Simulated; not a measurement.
**Mg2Ge under changes of volume**

One of the cells (21.621 Å³/atom); the others are scaled copies at fixed shape and fractional positions:

```xyz
3
Lattice="0.0000 3.1890 3.1890 3.1890 0.0000 3.1890 3.1890 3.1890 0.0000" Properties=species:S:1:pos:R:3 pbc="T T T"
Ge    0.0000    0.0000    0.0000
Mg    4.7835    4.7835    4.7835
Mg    1.5945    1.5945    1.5945
```

* Program: an electronic-structure code
* Functional: PBE
* Potentials or basis: built-in PAW
* Cutoff: 420 eV (not typed: the program's choice for these potentials)
* k mesh: 7 × 7 × 7
* Occupations: fermi-dirac, width 0.05 eV
* Spin: no spin polarisation

| volume (Å³/atom) | energy over the lowest point (meV/atom) | pressure (GPa) | gap on the mesh (eV) |
| --- | --- | --- | --- |
| 20.324 | 24.26 | 4.8 | 0.23 |
| 20.756 | 13.16 | 3.4 | 0.25 |
| 21.188 | 5.64 | 2.2 | 0.26 |
| 21.621 | 1.36 | 1.0 | 0.28 |
| 22.053 | 0.00 | 0.0 | 0.30 |
| 22.486 | 1.29 | -0.9 | 0.31 |
| 22.918 | ? | ? | ? |

**Question.** What does the run at 22.918 Å³/atom give?

**Answer.** Energy over the lowest point 4.97 meV/atom; pressure -1.8 GPa; gap on the mesh 0.32 eV.

Worked out: A Birch-Murnaghan fit of order 3 (a polynomial in V^(-2/3)) to the other rows has its minimum at 22.05 Å³/atom with B0 = V·E''(V) = 50 GPa and B' = 4.2. It gives 4.96 meV/atom at 22.918 Å³/atom, against the run's 4.97, and -dE/dV = -1.8 GPa, against -1.8. A straight line through the other rows of the gap, of slope 0.806 eV per unit of ln V, extrapolates to 0.33 eV, against the run's 0.32.

Energies are extrapolated to zero smearing.

Caveats: odd divisions of the mesh miss points on the zone boundary, where band edges often lie, so the gap on the mesh can be too wide.

A mesh can miss the band edges. Spin-orbit coupling on Ge is left out.

Run times: 7 timed runs behind this (PBE single point; inputs of 3 atoms) took 1 to 1.5 s of wall time each (median 1.1 s), on one thread of Intel Xeon at 2.3 GHz. Launch command: `dft run input.yaml --threads 1 --pin off --max-ram 3584MiB --backend cpu --events-out ev --progress --plain --runs-dir out`. The hosts were shared with other jobs. The program was a development build.
